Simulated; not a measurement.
A first try at an SCF with error handling of GaAs, space group Pmm2, using the DFT code, driven from Python.

Input file `gaas.cif`:
```cif
data_GaAs
_cell_length_a 2.675063
_cell_length_b 5.269478
_cell_length_c 2.822100
_cell_angle_alpha 90.00000
_cell_angle_beta 90.00000
_cell_angle_gamma 90.00000
_symmetry_space_group_name_H-M 'P 1'
_symmetry_Int_Tables_number 1
loop_
_symmetry_equiv_pos_as_xyz
'x, y, z'
loop_
_atom_site_label
_atom_site_type_symbol
_atom_site_fract_x
_atom_site_fract_y
_atom_site_fract_z
Ga1 Ga    0.000000    0.500000    0.649387
As2 As    0.000000    0.000000    0.000613
```

Run as a notebook:

```python
import warnings

import dft as az
from ase.io import read
```

```python
atoms = read('gaas.cif')
system = az.Crystal.from_ase(atoms)
```

```python
calculation = (
    system.calculation()
    .functional('r2SCAN')
    .occupations('fixed')  # whole-number filling, right only where there is a gap
    .accuracy('low')
    .scf(max_iterations=80)
    .basis(300, density_ratio=4)  # a bare number is in eV
    .kpoints(5, 3, 5)
)
```

```python
with warnings.catch_warnings(record=True) as caught:
    warnings.simplefilter('always')
    outcome = calculation.forces().stress().run()
for item in caught:
    if issubclass(item.category, (az.RunWarning, az.DeckWarning)):
        print(item.category.__name__, '-', str(item.message)[:120])
summary = outcome.report
```

    DeckWarning - basis.ecutwfc = 300 eV is below the records' recommended 500 eV, and the density's cutoff is lower with it unless basis.
    DeckWarning - basis.ecutrho_ratio = 4 (ecutrho = 1200 eV) is below the records' recommended 2000 eV
    RunWarning - iter 1: σ=0 fill of 14 bands saw a band overlap (occupied 14.0888 eV > unoccupied 9.6073 eV) — on an unconverged iterate
    RunWarning - the bands overlap at the fill by count (14 filled at each k-point of a channel): the highest filled level, 14.353905 eV

```python
summary['n_electrons']
```

    28.0

```python
summary['n_kpoints'], summary['n_symmetry_ops'], summary['n_pw']
```

    (18, 4, 475)

```python
outcome.unlabelled_reasons
```

    ['band_overlap_at_count']

```python
doubts = summary['published_state_doubts']
if doubts or summary.get('closed_by') != 'deck_thresholds':
    print('rejected:', doubts, summary.get('closed_by'))
else:
    print(f'accepted: F = {summary["free_energy_ev"]:.5f} eV')
```

    rejected: ['band_overlap_at_count'] deck_thresholds

The session ran to its end, but the result can't be trusted. Why?

The fault: fixed occupations, though the bands overlap at this level of theory. Mended:

```diff
--- before
+++ after
@@
     .functional('r2SCAN')
-    .occupations('fixed')  # whole-number filling, right only where there is a gap
+    .occupations('fermi_dirac', width=0.1)  # fractional filling near the Fermi level
     .accuracy('low')
```

Run as a notebook:

(earlier cells as before)

**Cell 3**
```python
calculation = (
    system.calculation()
    .functional('r2SCAN')
    .occupations('fermi_dirac', width=0.1)  # fractional filling near the Fermi level
    .accuracy('low')
    .scf(max_iterations=80)
    .basis(300, density_ratio=4)  # a bare number is in eV
    .kpoints(5, 3, 5)
)
```

**Cell 4**
```python
with warnings.catch_warnings(record=True) as caught:
    warnings.simplefilter('always')
    outcome = calculation.forces().stress().run()
for item in caught:
    if issubclass(item.category, (az.RunWarning, az.DeckWarning)):
        print(item.category.__name__, '-', str(item.message)[:120])
summary = outcome.report
```
Output:
```text
DeckWarning - basis.ecutwfc = 300 eV is below the records' recommended 500 eV, and the density's cutoff is lower with it unless basis.
DeckWarning - basis.ecutrho_ratio = 4 (ecutrho = 1200 eV) is below the records' recommended 2000 eV
```

**Cell 5**
```python
summary['n_electrons']
```
Output:
```text
28.0
```

**Cell 6**
```python
summary['n_kpoints'], summary['n_symmetry_ops'], summary['n_pw']
```
Output:
```text
(18, 4, 475)
```

**Cell 7**
```python
outcome.unlabelled_reasons
```
Output:
```text
[]
```

**Cell 8**
```python
doubts = summary['published_state_doubts']
if doubts or summary.get('closed_by') != 'deck_thresholds':
    print('rejected:', doubts, summary.get('closed_by'))
else:
    print(f'accepted: F = {summary["free_energy_ev"]:.5f} eV')
```
Output:
```text
accepted: F = -8654.21057 eV
```

The settings weren't tested for convergence. The cutoff lies under the one recommended for these potentials. The mesh is modest for a metal, so energies can be off by several to tens of meV an atom and pressures by half a GPa or more; differences at equal mesh fare better. The structure comes from a database of computed cells and needn't be a stable or known phase. Run time: 3 s on 1 thread of Arm Neoverse V1 (shared host), peak memory 0.42 GiB.
